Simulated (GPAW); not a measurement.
Runs of GPAW 26.7.0 on TiO2. The structure is tetragonal, space group P4_2/mnm (No. 136). Conventional cell: a = 4.600 Å, b = 4.600 Å, c = 2.959 Å, α = 90.00°, β = 90.00°, γ = 90.00°. Ti (site symmetry mmm) is surrounded by 6 O at 1.95 to 1.98 Å. O (site symmetry m2m) is surrounded by 3 Ti at 1.95 to 1.98 Å. The cell is a database's computed one.

```tsv
task	level	potentials or basis	cell	k mesh	eigensolver	optimizer	fmax	max steps	target pressure	gap on the mesh (eV)	pressure (GPa)	largest force (eV/Å)
relaxation of cell and atoms	OLYP	PAW data sets generated in the run's folder for this functional, pw	relaxed to 20 GPa	4 × 4 × 6	davidson	BFGS	0.01 eV/Å	60	20 GPa	(b)	20.0	-
single point	PBEsol	PAW data sets generated in the run's folder for this functional, pw	atoms moved at random, drawn with an rms of 0.05 Å	6 × 6 × 9	-	-	-	-	-	1.77	-1.5	0.87
band structure	C09-vdW	GPAW PAW data sets (gpaw-data 1.2.1), pw	as given	4 × 4 × 6	-	-	-	-	-	(a)	-	0.04
band structure	r4SCAN	GPAW PAW data sets (gpaw-data 1.2.1), pw	as given	4 × 4 × 6	-	-	-	-	-	2.24	-0.9	0.03
relaxation of cell and atoms	RPBE+D3	the program's PAW data sets (release 1.2.1) made for this functional, pw	relaxed	4 × 4 × 6	-	BFGS	0.02 eV/Å	60	-	1.86	0.2	0.02
```

Alike in all rows: no spin polarisation; cutoff (eV) 800; smearing fermi-dirac 0.05 eV.

Q: Fill in the values left out.

A: (a) 1.84; (b) 1.98.

Caveats: the real-space grid changes only in steps as the cell moves (some runs); the PAW data sets were made with another functional, which shifts forces and pressure a little (some runs); an odd mesh through Γ misses points on the zone boundary, where band edges often lie (some runs).

Runs at the PBE level aren't shown here.

Wall times with 6 atoms in the input: C09-vdW band structure, 2.3 min on one thread; PBEsol single point, 3.1 min on 4 MPI ranks; r4SCAN band structure, 4.3 min on one thread; RPBE+D3 cell relaxation, 5.1 min on one thread; OLYP cell relaxation, 5.4 min on one thread. They ran on AMD EPYC 7B13 (Zen 3) or Intel Xeon Platinum 8375C (Ice Lake). Each time covers all that its run computed. The hosts were shared with other jobs, which can slow a run.
